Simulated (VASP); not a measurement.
# LiTaO3 (R3c) in VASP: settings compared

Aim: see how the results for LiTaO3 move with the level of theory and the settings. Levels: PBEsol, LDA. Tasks: relaxation of cell and atoms.

All numbers are computed with VASP 6.6.1; they aren't measurements. Logs are shortened: lines on timing, memory, paths and dates and some standing lists are left out, and cuts for length are marked.

**1. Starting point**

The structure is trigonal, space group R3c (No. 161). The conventional cell has a = 5.139 Å, b = 5.139 Å, c = 13.774 Å, α = 90.00°, β = 90.00°, γ = 120.00°. Li (site symmetry 3) is surrounded by 6 O at 2.03 to 2.29 Å. Ta (site symmetry 3) has 6 O at 1.92 to 2.06 Å as nearest neighbours. O (site symmetry 1) is surrounded by 2 Ta at 1.92 to 2.06 Å and 1 Li at 2.03 Å.

**2. Relaxation of cell and atoms, PBEsol**

The input, INCAR:

```
PREC = Accurate
ENCUT = 600
EDIFF = 1E-7
ISMEAR = 0
SIGMA = 0.03
LREAL = F
LASPH = T
NELM = 80
ALGO = Normal
ISIF = 3
LWAVE = F
LCHARG = F
GGA = PS
IBRION = 2
NSW = 90
EDIFFG = -0.005
KPAR = 4
```

The input, KPOINTS:

```
regular mesh
0
Gamma
  6 6 6
```

The input, POSCAR:

```
LiTaO3                                  
1.0
    2.5695069667      1.4835055389      4.5913087996
   -2.5695069667      1.4835055389      4.5913087996
   -0.0000000000     -2.9670110778      4.5913087996
  Li              Ta              O             
     2     2     6
Direct
     0.2824178349394698    0.2824178349394698    0.2824178349394698
     0.7824178349394698    0.7824178349394698    0.7824178349394698
     0.9993816588106498    0.9993816588106498    0.9993816588106498
     0.4993816588106501    0.4993816588106501    0.4993816588106501
     0.1170861188620589    0.3663461190610348    0.7258682683267896
     0.7258682683267896    0.1170861188620589    0.3663461190610348
     0.3663461190610348    0.7258682683267896    0.1170861188620589
     0.2258682683267895    0.8663461190610346    0.6170861188620588
     0.8663461190610346    0.6170861188620588    0.2258682683267895
     0.6170861188620588    0.2258682683267895    0.8663461190610346
```

Potentials or basis: VASP PAW PBE potentials, release 64 (Li_sv, Ta_pv, O).

Started as:

```
$ cat potpaw_PBE.64/Li_sv/POTCAR potpaw_PBE.64/Ta_pv/POTCAR potpaw_PBE.64/O/POTCAR > POTCAR
$ mpirun -np 4 vasp_std > vasp.out
```

OUTCAR:

```text
PREC = Accurate
   ENCUT = 600
   EDIFF = 1E-7
   ISMEAR = 0
   LREAL = F
   LASPH = T
   NELM = 80
   ISIF = 3
   GGA = PS
   IBRION = 2
   NSW = 90
   EDIFFG = -0.005

 ion  position               nearest neighbor table
   1  0.282  0.282  0.282-   8 2.03  10 2.03   9 2.03   4 2.99   3 3.05   3 3.05   3 3.05
   2  0.782  0.782  0.782-   7 2.03   6 2.03   5 2.03   3 2.99   4 3.05   4 3.05   4 3.05
   3  0.999  0.999  0.999-   5 1.92   6 1.92   7 1.92   9 2.06   8 2.06  10 2.06   2 2.99   1 3.05
                             1 3.05   1 3.05
   4  0.499  0.499  0.499-   9 1.92  10 1.92   8 1.92   5 2.06   7 2.06   6 2.06   1 2.99   2 3.05
                             2 3.05   2 3.05
   5  0.117  0.366  0.726-   3 1.92   2 2.03   4 2.06
   6  0.726  0.117  0.366-   3 1.92   2 2.03   4 2.06
   7  0.366  0.726  0.117-   3 1.92   2 2.03   4 2.06
   8  0.226  0.866  0.617-   4 1.92   1 2.03   3 2.06
   9  0.866  0.617  0.226-   4 1.92   1 2.03   3 2.06
  10  0.617  0.226  0.866-   4 1.92   1 2.03   3 2.06

  LATTYP: Found a trigonal (rhomboedric) cell.
 ALAT       =     5.4665593593
 COS(alpha) =     0.5581229377

  Lattice vectors:

 A1 = (   2.5695069667,   1.4835055389,   4.5913087996)
 A2 = (  -2.5695069667,   1.4835055389,   4.5913087996)
 A3 = (   0.0000000000,  -2.9670110778,   4.5913087996)

Analysis of symmetry for initial positions (statically):
=====================================================================
 Subroutine PRICEL returns:
 Original cell was already a primitive cell.

 Routine SETGRP: Setting up the symmetry group for a
 trigonal (rhombohedral) supercell.

 Subroutine GETGRP returns: Found  6 space group operations
 (whereof  3 operations were pure point group operations)
 out of a pool of 12 trial point group operations.

The static configuration has the point symmetry C_3 .
 The point group associated with its full space group is C_3v.

Analysis of symmetry for dynamics (positions and initial velocities):
=====================================================================
 Subroutine PRICEL returns:
 Original cell was already a primitive cell.

 Routine SETGRP: Setting up the symmetry group for a
 trigonal (rhombohedral) supercell.

 Subroutine GETGRP returns: Found  6 space group operations
 (whereof  3 operations were pure point group operations)
 out of a pool of 12 trial point group operations.

The dynamic configuration has the point symmetry C_3 .
 The point group associated with its full space group is C_3v.

 Subroutine INISYM returns: Found  6 space group operations
 (whereof  3 operations are pure point group operations),
 and found     1 'primitive' translations

----------------------------------------------------------------------------------------

                                     Primitive cell

  volume of cell :     105.0090

  direct lattice vectors                    reciprocal lattice vectors
     2.569506967  1.483505539  4.591308800     0.194589860  0.112346508  0.072600940
    -2.569506967  1.483505539  4.591308800    -0.194589860  0.112346508  0.072600940
     0.000000000 -2.967011078  4.591308800     0.000000000 -0.224693016  0.072600940

  length of vectors
     5.466559359  5.466559359  5.466559359     0.236130997  0.236130997  0.236130997

  position of ions in fractional coordinates (direct lattice)
     0.282417835  0.282417835  0.282417835
     0.782417835  0.782417835  0.782417835
     0.999381659  0.999381659  0.999381659
     0.499381659  0.499381659  0.499381659
     0.117086119  0.366346119  0.725868268
     0.725868268  0.117086119  0.366346119
     0.366346119  0.725868268  0.117086119
     0.225868268  0.866346119  0.617086119
     0.866346119  0.617086119  0.225868268
     0.617086119  0.225868268  0.866346119

  ion indices of the primitive-cell ions
   primitive index   ion index
                 1           1
                 2           2
                 3           3
                 4           4
                 5           5
                 6           6
                 7           7
                 8           8
                 9           9
                10          10

----------------------------------------------------------------------------------------

 KPOINTS: regular mesh

Automatic generation of k-mesh.
 Grid dimensions read from file:
 generate k-points for:    6    6    6

 Generating k-lattice:

  Cartesian coordinates                     Fractional coordinates (reciprocal lattice)
     0.032431643  0.018724418  0.012100157     0.166666667  0.000000000  0.000000000
    -0.032431643  0.018724418  0.012100157     0.000000000  0.166666667  0.000000000
     0.000000000 -0.037448836  0.012100157     0.000000000  0.000000000  0.166666667

  Length of vectors
     0.039355166  0.039355166  0.039355166

  Shift w.r.t. Gamma in fractional coordinates (k-lattice)
     0.000000000  0.000000000  0.000000000

 Subroutine IBZKPT returns following result:
 ===========================================

 Found     32 irreducible k-points:

 Following reciprocal coordinates:
            Coordinates               Weight
  0.000000  0.000000  0.000000      1.000000
  0.166667  0.000000 -0.000000      6.000000
  0.333333  0.000000 -0.000000      6.000000
  0.500000  0.000000 -0.000000      3.000000
  0.166667  0.166667 -0.000000      6.000000
  0.333333  0.166667  0.000000     12.000000
[... 16 lines left out ...]
  0.500000  0.500000  0.166667      6.000000
 -0.333333  0.500000  0.166667     12.000000
 [... further k-points ...]
   k-points           NKPTS =     32   k-points in BZ     NKDIM =     32   number of bands    NBANDS=     38
   number of dos      NEDOS =    301   number of ions     NIONS =     10
   total plane-waves  NPLWV = 110592
   dimension x,y,z NGX =    48 NGY =   48 NGZ =   48
   dimension x,y,z NGXF=    96 NGYF=   96 NGZF=   96
   ions per type =               2   2   6
   NGX,Y,Z   is equivalent  to a cutoff of  14.60, 14.60, 14.60 a.u.
   NGXF,Y,Z  is equivalent  to a cutoff of  29.19, 29.19, 29.19 a.u.
 SYSTEM =  unknown system
   PREC   = accura    normal or accurate (medium, high low for compatibility)
   ISTART =      0    job   : 0-new  1-cont  2-samecut
   ICHARG =      2    charge: 1-file 2-atom 10-const
   ISPIN  =      1    spin polarized calculation?
   LNONCOLLINEAR =      F non collinear calculations
   LSORBIT =      F    spin-orbit coupling
   LASPH  =      T    aspherical Exc in radial PAW
   ENCUT  =  600.0 eV  44.10 Ry    6.64 a.u.  10.92 10.92 10.92*2*pi/ulx,y,z
   NELM   =     80;   NELMIN=  2; NELMDL= -5     # of ELM steps
   EDIFF  = 0.1E-06   stopping-criterion for ELM
   LREAL  =      F    real-space projection
   EDIFFG = -.5E-02   stopping-criterion for IOM
   NSW    =     90    number of steps for IOM
   IBRION =      2    ionic relax: 0-MD 1-quasi-New 2-CG
   NFREE  =      1    steps in history (QN), initial steepest desc. (CG)
   ISIF   =      3    stress and relaxation
   ISYM   =      2    0-nonsym 1-usesym 2-fastsym
   POTIM  = 0.5000    time-step for ionic-motion
   TEBEG  =    0.0;   TEEND  =   0.0 temperature during run
   PSTRESS=    0.0 pullay stress
   NELECT =      64.0000    total number of electrons
   NUPDOWN=      -1.0000    fix difference up-down
   EMIN   =  10.00;   EMAX   =-10.00  energy-range for DOS
   EFERMI =   0.00;   METHOD = LEGACY
   ISMEAR =     0;   SIGMA  =   0.03  broadening in eV -4-tet -1-fermi 0-gaus
   EFERMI_NEDOS =   21; number of points for ismear=-14 and -15
   IALGO  =     38    algorithm
   IMIX   =      4    mixing-type and parameters
     AMIX     =   0.40;   BMIX     =  1.00
     AMIX_MAG =   1.60;   BMIX_MAG =  1.00
  volume/ion in A,a.u.               =      10.50        70.86
  Fermi-wavevector in a.u.,A,eV,Ry     =   1.388010  2.622958 26.212598  1.926572
  Thomas-Fermi vector in A             =   2.512177
   LORBIT       =      0    0 simple, 1 ext, 2 COOP (PROOUT), +10 PAW based schemes
   GGA     = PS    functional components
   LHFCALC =     F    Hartree Fock is set to
   AEXX    =    0.0000 exact exchange contribution
   IVDW    =     0    specifies the selected vdW correction
   LEPSILON=     F    determine dielectric tensor
   LRPA    =     F    only Hartree local field effects (RPA)
 conjugate gradient relaxation of ions
 non-spin polarized calculation
 Gauss-broadening in eV      SIGMA  =   0.03
  energy-cutoff  :      600.00
  volume of cell :      105.01
 maximum number of plane-waves:      3529
 NGX is ok and might be reduce to    48
   NGX = 21   NGY = 21   NGZ = 21

--------------------------------------- Ionic step        1  -------------------------------------------

 number of electron      64.0000005 magnetization

 Free energy of the ion-electron system (eV)
  ---------------------------------------------------
  ext. energy  EPLUGINS =         0.00000000
  ---------------------------------------------------
  free energy    TOTEN  =       -87.80129414 eV

  energy without entropy =      -87.80129414  energy(sigma->0) =      -87.80129414

------------------------ aborting loop because EDIFF is reached ----------------------------------------

  FORCE on cell =-STRESS in cart. coord.  units (eV):
  Direction    XX          YY          ZZ          XY          YZ          ZX
  --------------------------------------------------------------------------------------
  -------------------------------------------------------------------------------------
  Total        0.0588152      0.0588152      0.0097671      0.0000000     -0.0000000      0.0000000
  in kB        0.8973733      0.8973733      0.1490215      0.0000000     -0.0000000      0.0000000
  external PRESSURE =       0.6479227 kB  Pullay stress =       0.0000000 kB
[... 337 lines left out ...]
  energy  without entropy=      -87.8013615843  energy(sigma->0) =      -87.80136158

--------------------------------------- Ionic step        9  -------------------------------------------

 number of electron      64.0000004 magnetization

 Free energy of the ion-electron system (eV)
  ---------------------------------------------------
  ext. energy  EPLUGINS =         0.00000000
  ---------------------------------------------------
  free energy    TOTEN  =       -87.80137422 eV

  energy without entropy =      -87.80137422  energy(sigma->0) =      -87.80137422

 E-fermi :   1.9103     XC(G=0): -11.1389

 val. band max:        1.6732280828   @ k =   0.1667   0.1667   0.1667
 cond. band min:       5.3783106050   @ k =   0.0000   0.0000   0.0000
 fundamental gap:      3.7050825222
 Fermi energy:         1.9102981604

 k-point     1 :       0.0000    0.0000    0.0000
  band No.  band energies     occupation
      1     -40.2159      2.00000
      2     -40.2125      2.00000
      3     -31.9536      2.00000
      4     -31.9536      2.00000
      5     -31.9263      2.00000
      6     -31.8369      2.00000
[... 973 lines left out ...]
     37       7.5400      0.00000
     38       7.7988      0.00000

 [... further k-points ...]
[... 5 lines left out ...]
  --------------------------------------------------------------------------------------
  -------------------------------------------------------------------------------------
  Total       -0.0003501     -0.0003501      0.0239356      0.0000000     -0.0000000      0.0000000
  in kB       -0.0053379     -0.0053379      0.3649542      0.0000000     -0.0000000      0.0000000
  external PRESSURE =       0.1180928 kB  Pullay stress =       0.0000000 kB
[... 25 lines left out ...]
  FREE ENERGIE OF THE ION-ELECTRON SYSTEM (eV)
  ---------------------------------------------------
  free  energy   TOTEN  =       -87.8013742199 eV

  energy  without entropy=      -87.8013742199  energy(sigma->0) =      -87.80137422

 reached required accuracy - stopping structural energy minimisation
```

Run time: 3.6 min. Hardware: 4 MPI ranks of Intel Xeon Platinum 8375C at 2.90GHz (Ice Lake), shared host; peak memory 0.43 GiB.

What came out:

- Free energy: -87.8014 eV
- Relaxed volume: 10.51 Å³/atom
- Relaxed cell: a = 5.466 Å, b = 5.466 Å, c = 5.466 Å, α = 56.10°, β = 56.10°, γ = 56.10°
- Space group after relaxing (to 0.05 Å): R3c (No. 161)
- Energy gained by relaxing: 0.0 meV/atom
- Ionic steps: 9
- Pressure after relaxing: 0.0 GPa
- Largest force after relaxing: 0.003 eV/Å
- Band gap on the k mesh: 3.71 eV, indirect (least direct gap 3.73 eV)

Forces on the atoms (eV/Å):
```
Li   0.000  0.000  0.003
Li   0.000  0.000  0.003
Ta   0.000  0.000  0.003
Ta   0.000  0.000  0.003
O    0.000  0.000 -0.002
O    0.000  0.001 -0.002
O   -0.001  0.000 -0.002
O    0.001  0.000 -0.002
O    0.000  0.000 -0.002
O    0.000  0.001 -0.002
```

Final structure:
```cif
data_structure
_symmetry_space_group_name_H-M 'P 1'
_symmetry_Int_Tables_number 1
_cell_length_a 5.4663
_cell_length_b 5.4663
_cell_length_c 5.4663
_cell_angle_alpha 56.104
_cell_angle_beta 56.104
_cell_angle_gamma 56.104
_cell_volume 105.08
loop_
_atom_site_label
_atom_site_type_symbol
_atom_site_fract_x
_atom_site_fract_y
_atom_site_fract_z
_atom_site_occupancy
Li1 Li 0.28258 0.28258 0.28258 1
Li2 Li 0.78258 0.78258 0.78258 1
Ta1 Ta 0.99931 0.99931 0.99931 1
Ta2 Ta 0.49931 0.49931 0.49931 1
O1 O 0.11739 0.36604 0.72578 1
O2 O 0.72578 0.11739 0.36604 1
O3 O 0.36604 0.72578 0.11739 1
O4 O 0.22578 0.86604 0.61739 1
O5 O 0.86604 0.61739 0.22578 1
O6 O 0.61739 0.22578 0.86604 1
```

Levels at points of the mesh, in eV from the valence-band top:
```tsv
k point	band 30	band 31	band 32	band 33	band 34	band 35
(0.00, 0.00, 0.00)	-0.31	-0.02	-0.02	3.71	3.71	4.03
(0.50, 0.00, 0.00)	-0.34	-0.25	-0.25	4.59	4.59	5.24
(0.50, 0.50, 0.00)	-0.53	-0.42	-0.27	3.75	4.44	5.03
(0.50, 0.50, 0.50)	-0.29	-0.29	-0.29	5.15	5.15	5.44
```

Caveat: the cutoff is under 1.25 times the usual one of these potentials, so pressure, stress and relaxed cells hold a basis-set (Pulay) error; the PAW data sets were made with another functional, which shifts forces and pressure a little; spin-orbit coupling is left out, which moves the levels of the heavy elements. A k mesh can miss the band edges.

**3. Relaxation of cell and atoms, LDA**

This run uses another cell than the first one, of 10.57 Å³/atom, 1.007 times its volume.

The input, INCAR:

```
SYSTEM = LiTaO3
PREC = Accurate
ENCUT = 600
EDIFF = 1E-6
ISMEAR = 0
SIGMA = 0.03
LREAL = .FALSE.
LASPH = .TRUE.
NELM = 80
ALGO = Normal
ISIF = 3
LWAVE = .FALSE.
LCHARG = .FALSE.
GGA = CA
IBRION = 2
NSW = 90
EDIFFG = -0.01
KPAR = 4
```

The input, KPOINTS:

```
regular mesh
0
G
  6 6 6
  0 0 0
```

The input, POSCAR:

```
LiTaO3
1.0
    2.5770000000      1.4878316437      4.5943333333
   -2.5770000000      1.4878316437      4.5943333333
    0.0000000000     -2.9756632874      4.5943333333
Li Ta O
2 2 6
Direct
    0.2808000000      0.2808000000      0.2808000000
    0.7808000000      0.7808000000      0.7808000000
    0.0009000000      0.0009000000      0.0009000000
    0.5009000000      0.5009000000      0.5009000000
    0.1192700000      0.3637000000      0.7264300000
    0.7264300000      0.1192700000      0.3637000000
    0.3637000000      0.7264300000      0.1192700000
    0.2264300000      0.8637000000      0.6192700000
    0.8637000000      0.6192700000      0.2264300000
    0.6192700000      0.2264300000      0.8637000000
```

Potentials or basis: VASP PAW LDA potentials, release 64 (Li_sv, Ta_pv, O).

Started as:

```
$ cat potpaw_LDA.64/Li_sv/POTCAR potpaw_LDA.64/Ta_pv/POTCAR potpaw_LDA.64/O/POTCAR > POTCAR
$ mpirun -np 4 vasp_std > vasp.out
```

Run time: 7.4 min. Hardware: 4 MPI ranks of Intel Xeon Platinum 8259CL at 2.50GHz (Skylake/Cascade Lake), shared host; peak memory 0.36 GiB.

The run converged. Its results:

```
Free energy                            : -91.9481 eV
Relaxed volume                         : 10.16 Å³/atom
Relaxed cell                           : a = 5.417 Å, b = 5.417 Å, c = 5.417 Å, α = 55.87°, β = 55.87°, γ = 55.87°
Space group after relaxing (to 0.05 Å) : R3c (No. 161)
Energy gained by relaxing              : 7.2 meV/atom
Ionic steps                            : 21
Pressure after relaxing                : 0.0 GPa
Largest force after relaxing           : 0.009 eV/Å
Band gap on the k mesh                 : 3.75 eV, indirect (least direct gap 3.78 eV)
```

Forces in eV/Å, atoms in the order of the input:
```
Li   0.000  0.000  0.006
Li   0.000  0.000  0.006
Ta   0.000  0.000 -0.006
Ta   0.000  0.000 -0.006
O    0.003 -0.009  0.000
O    0.006  0.007  0.000
O   -0.009  0.002  0.000
O    0.009  0.002  0.000
O   -0.003 -0.009  0.000
O   -0.006  0.007  0.000
```

Step by step:
| step | energy change (eV) | largest force (eV/Å) | pressure (GPa) | volume (Å³) |
| --- | --- | --- | --- | --- |
| 1 | 0.0000 | 0.2633 | -4.97 | 105.69 |
| 2 | 0.0057 | 0.5304 | 6.57 | 100.75 |
| 3 | -0.0412 | 0.3057 | 0.32 | 103.26 |
| 4 | -0.0573 | 0.1505 | 0.09 | 102.73 |
| 5 | -0.0576 | 0.1626 | 0.08 | 102.64 |
| 6 | -0.0638 | 0.1020 | -0.42 | 102.59 |
| 7 | -0.0677 | 0.0493 | -1.18 | 102.51 |
| 8 | -0.0705 | 0.0430 | 0.02 | 101.89 |
| 9 | -0.0705 | 0.0478 | 0.12 | 101.85 |
| 10 | -0.0705 | 0.0462 | 0.11 | 101.86 |
| 11 | -0.0709 | 0.0351 | 0.09 | 101.81 |
| 12 | -0.0715 | 0.0322 | 0.06 | 101.66 |
| 13 | -0.0717 | 0.0299 | -0.03 | 101.69 |
| 14 | -0.0720 | 0.0245 | -0.28 | 101.77 |
| 15 | -0.0721 | 0.0228 | -0.20 | 101.74 |
| 16 | -0.0722 | 0.0336 | 0.03 | 101.65 |
| 17 | -0.0722 | 0.0365 | 0.08 | 101.63 |
| 18 | -0.0723 | 0.0307 | 0.07 | 101.63 |
| 19 | -0.0724 | 0.0140 | 0.05 | 101.62 |
| 20 | -0.0724 | 0.0115 | 0.04 | 101.62 |
| 21 | -0.0724 | 0.0091 | 0.01 | 101.64 |

Final structure:
```cif
data_structure
_symmetry_space_group_name_H-M 'P 1'
_symmetry_Int_Tables_number 1
_cell_length_a 5.4169
_cell_length_b 5.4169
_cell_length_c 5.4169
_cell_angle_alpha 55.874
_cell_angle_beta 55.874
_cell_angle_gamma 55.874
_cell_volume 101.64
loop_
_atom_site_label
_atom_site_type_symbol
_atom_site_fract_x
_atom_site_fract_y
_atom_site_fract_z
_atom_site_occupancy
Li1 Li 0.28341 0.28341 0.28341 1
Li2 Li 0.78341 0.78341 0.78341 1
Ta1 Ta 0.99912 0.99912 0.99912 1
Ta2 Ta 0.49912 0.49912 0.49912 1
O1 O 0.11244 0.37194 0.72418 1
O2 O 0.72418 0.11244 0.37194 1
O3 O 0.37194 0.72418 0.11244 1
O4 O 0.22418 0.87194 0.61244 1
O5 O 0.87194 0.61244 0.22418 1
O6 O 0.61244 0.22418 0.87194 1
```

Levels at points of the mesh, in eV from the valence-band top:
```
           k point  band 29  band 30  band 31  band 32  band 33  band 34  band 35  band 36
(0.00, 0.00, 0.00)    -0.48    -0.28    -0.03    -0.03     3.75     3.75     4.07     5.84
(0.50, 0.00, 0.00)    -0.35    -0.35    -0.24    -0.24     4.60     4.60     5.30     5.30
(0.50, 0.50, 0.00)    -0.86    -0.52    -0.41    -0.31     3.79     4.41     5.03     5.21
(0.50, 0.50, 0.50)    -0.29    -0.29    -0.29    -0.29     5.21     5.21     5.51     5.51
```

Caveat: the cutoff is under 1.25 times the usual one of these potentials, so pressure, stress and relaxed cells hold a basis-set (Pulay) error; spin-orbit coupling is left out, which moves the levels of the heavy elements. A k mesh can miss the band edges.
